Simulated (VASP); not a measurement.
Mg3Sb2:

```xyz
5
Lattice="4.5820 0.0000 0.0000 -2.2910 3.9681 0.0000 0.0000 0.0000 7.2440" Properties=species:S:1:pos:R:3 pbc="T T T"
Sb    2.2910    1.3227    5.5417
Sb    0.0000    2.6454    1.7023
Mg    0.0000    0.0000    0.0000
Mg    2.2910    1.3227    2.6803
Mg    0.0000    2.6454    4.5637
```

```yaml
Program: VASP 6.6.1
Task: relaxation of cell and atoms
Functional: PBE
Dispersion: D3(BJ)
Potentials_or_basis: VASP PAW PBE potentials, release 64 (Sb, Mg)
Cutoff: 600 eV
k_mesh: 7 × 7 × 4
Occupations: fermi-dirac, width 0.05 eV
Spin: no spin polarisation
```

At the start: pressure -1.3 GPa; volume 26.34 Å³/atom.

Task: Where does the relaxation end?

Result: Over 7 steps the energy falls by 13.5 meV/atom and the volume is 25.28 Å³/atom (-4.0 %); space group P-3m1 (No. 164, to 0.05 Å).

The path:
```
step  energy change (eV)  largest force (eV/Å)  pressure (GPa)  volume (Å³)
   1              0.0000                0.4947           -1.28       131.71
   2             -0.0412                0.4030           -0.06       127.75
   3             -0.0467                0.3550            0.63       125.79
   4             -0.0626                0.1484            0.20       126.38
   5             -0.0661                0.0501           -0.11       126.83
   6             -0.0676                0.0212           -0.01       126.51
   7             -0.0677                0.0119            0.02       126.41
```

Final structure:
```
Sb Mg
1.0
     4.52307    0.00000    0.00000
    -2.26153    3.91709    0.00000
     0.00000    0.00000    7.13470
Sb Mg
2 3
Direct
  0.66667 0.33333 0.77726
  0.33333 0.66667 0.22274
  0.00000 0.00000 0.00000
  0.66667 0.33333 0.36815
  0.33333 0.66667 0.63185
```

Timing: the PBE+D3(BJ) cell relaxation behind this (5 atoms in its input) took 2.8 min on one MPI rank of AMD EPYC 9R45 (Zen 5). Launch command: `mpirun -np 1 vasp_std > vasp.out`. The host was shared with other jobs, which can slow a run.
